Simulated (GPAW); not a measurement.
SiO2: single point with PBE

The system is SiO2.

```xyz
9
Lattice="4.9166 0.0000 0.0000 -2.4583 4.2579 0.0000 0.0000 0.0000 5.4316" Properties=species:S:1:pos:R:3 pbc="T T T"
Si    2.2732    0.0035    3.5760
Si    1.3486    2.2648    0.0472
Si   -1.1602    1.9657    1.7911
O     3.2293    0.6210    2.4692
O     2.8115    2.4870    0.6761
O     1.3606    1.0984    4.2637
O     0.3253    1.7765    1.1695
O     0.7752    3.6944    4.7693
O    -1.0632    3.1614    3.0314
```

The cell comes from a database or a generator and needn't be the stable form of this composition.

The cell isn't the ideal one: atoms moved at random, drawn with an rms of 0.05 Å.

```yaml
Program: GPAW 26.7.0
Task: single point
Functional: PBE
Potentials_or_basis: GPAW PAW data sets (gpaw-data 1.2.1)
Cutoff: 800 eV
Basis: pw
k_mesh: 6 × 6 × 5
Occupations: fermi-dirac, width 0.05 eV
Spin: no spin polarisation
```

```yaml
Pressure: 11.0 GPa
Largest_force: 7.221 eV/Å
Band_gap_on_the_k_mesh: 5.65 eV, indirect (least direct gap 5.85 eV)
```

Forces in eV/Å, atoms in the order of the input:
```
Si   2.699  1.529  2.948
Si  -1.200  0.891 -3.549
Si   2.149  1.133  3.279
O    1.047  0.139 -1.358
O   -1.394  1.248 -1.960
O   -1.138  2.665  1.710
O   -0.295 -0.588  1.030
O    1.470 -1.734  1.518
O   -3.339 -5.282 -3.619
```

Stress tensor (GPa, compression positive):
```
15.92  4.46  1.29
 4.46  7.94 -2.19
 1.29 -2.19  9.20
```

Levels at points of the mesh, in eV from the valence-band top:
```tsv
k point	band 21	band 22	band 23	band 24	band 25	band 26	band 27	band 28
(0.00, 0.00, 0.00)	-1.12	-0.97	-0.52	-0.20	5.65	8.70	9.07	9.26
(0.00, 0.50, 0.00)	-1.13	-0.94	-0.33	-0.27	7.80	8.69	9.41	9.63
(0.50, 0.00, 0.00)	-1.22	-0.90	-0.36	0.00	7.85	8.57	9.22	9.26
(0.50, 0.50, 0.00)	-1.33	-0.78	-0.38	-0.18	7.92	8.44	9.07	9.52
```

It took 9.9 min on 1 thread of Arm Neoverse V1 (shared host), peak memory 0.73 GiB.

Caveat: an odd mesh through Γ misses points on the zone boundary, where band edges often lie.
